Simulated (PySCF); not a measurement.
## AlAs under changes of volume

One of the cells (22.675 Å³/atom); the others are scaled copies at fixed shape and fractional positions:

```
As Al
1.0
     0.00000    2.83040    2.83040
     2.83040    0.00000    2.83040
     2.83040    2.83040    0.00000
As Al
1 1
Cartesian
  4.2456 4.2456 4.2456
  0.0000 0.0000 0.0000
```

```yaml
Program: PySCF 2.14.0
Functional: PBE
Potentials_or_basis: DZVP-MOLOPT-SR/GTH-PBE (potentials made for PBE)
k_mesh: 8 × 8 × 8
Occupations: fermi-dirac, width 0.05 eV
Spin: no spin polarisation
```

| volume (Å³/atom) | energy over the lowest point (meV/atom) | gap on the mesh (eV) |
| --- | --- | --- |
| 21.314 | 59.27 | 1.48 |
| 21.768 | 37.40 | 1.53 |
| 22.221 | ? | ? |
| 22.675 | 9.65 | 1.61 |
| 23.128 | 2.79 | 1.65 |
| 23.582 | 0.00 | 1.69 |
| 24.035 | 0.90 | 1.67 |

What does the run at 22.221 Å³/atom give?

Energy over the lowest point 21.03 meV/atom; gap on the mesh 1.57 eV.

Worked out: A Birch-Murnaghan fit of order 3 (a polynomial in V^(-2/3)) to the other rows has its minimum at 23.69 Å³/atom with B0 = V·E''(V) = 67 GPa and B' = 4.1. It gives 21.05 meV/atom at 22.221 Å³/atom, against the run's 21.03. A parabola through the other rows of the gap, of slope 2.1 eV per unit of ln V there, gives 1.58 eV, against the run's 1.57.

Energies are extrapolated to zero smearing.

Caveats: the basis of atomic orbitals isn't converged, which shifts pressures, moduli and gaps.

A mesh can miss the band edges. Spin-orbit coupling on As is left out.

Cost: 7 timed runs behind this (inputs of 2 atoms) took 2.6 to 3.1 min of wall time each (median 2.9 min), on 2 threads of Intel Xeon at 2.5 GHz (Skylake/Cascade Lake). The hosts were shared with other jobs, which can slow a run.
